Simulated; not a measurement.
**The bulk modulus of NbN from a series of volumes**

Reference cell: a COD entry, whose atoms a relaxation with PBE at fixed cell left in place.

```cif
data_structure
_symmetry_space_group_name_H-M 'P 1'
_symmetry_Int_Tables_number 1
_cell_length_a 2.9670
_cell_length_b 2.9670
_cell_length_c 5.5380
_cell_angle_alpha 90.000
_cell_angle_beta 90.000
_cell_angle_gamma 120.000
_cell_volume 42.22
loop_
_atom_site_label
_atom_site_type_symbol
_atom_site_fract_x
_atom_site_fract_y
_atom_site_fract_z
_atom_site_occupancy
Nb1 Nb 0.33333 0.66667 0.25000 1
Nb2 Nb 0.66667 0.33333 0.75000 1
N3 N 0.00000 0.00000 0.00000 1
N4 N 0.00000 0.00000 0.50000 1
```

Atoms are numbered from 1 in the order listed; like atoms form one site, named after its first atom.

Level of theory: DFT, PBE, plane waves and PAW, scalar-relativistic, collinear spin, 420 eV cutoff, Γ-centred 18×18×9 k-points, Fermi–Dirac smearing 0.05 eV. Start moments as typed (μB): 2 on each Nb, none on the rest.

The cell is scaled uniformly, and the ions relax again at each size.

```
V/V₀  pressure (GPa)
0.94            29.3
0.96            20.5
0.98            12.5
1.00             5.4
1.02            -1.0
1.04            -6.8
1.06               ?
```

(1) Estimate the row at V/V₀ = 1.06, the equilibrium volume and the bulk modulus.

## Answers

(1) pressure (GPa): -12.0. Worked: a parabola in ln(V/V₀) through the other 6 rows gives -11.9 GPa there. It crosses zero pressure at V/V₀ = 1.017, the equilibrium volume of this functional, where the bulk modulus is B = −dP/d ln V = 315 GPa. The shape of the cell is held, so in this non-cubic crystal both values are those of uniform scaling, and B is an upper bound to the hydrostatic one.

The start moments die out, and the run ends without spin.

Cost: 7 timed runs behind this (inputs of 4 atoms) took 16 to 19 s of wall time each (median 19 s), on one thread of AMD EPYC 9R14 (Zen 4). Launch command: `dft run input.yaml --threads 1 --pin off --max-ram 3072MiB --backend cpu --events-out ev --progress --plain --runs-dir out`. The hosts were shared, so the times are rough. The program was a development build.
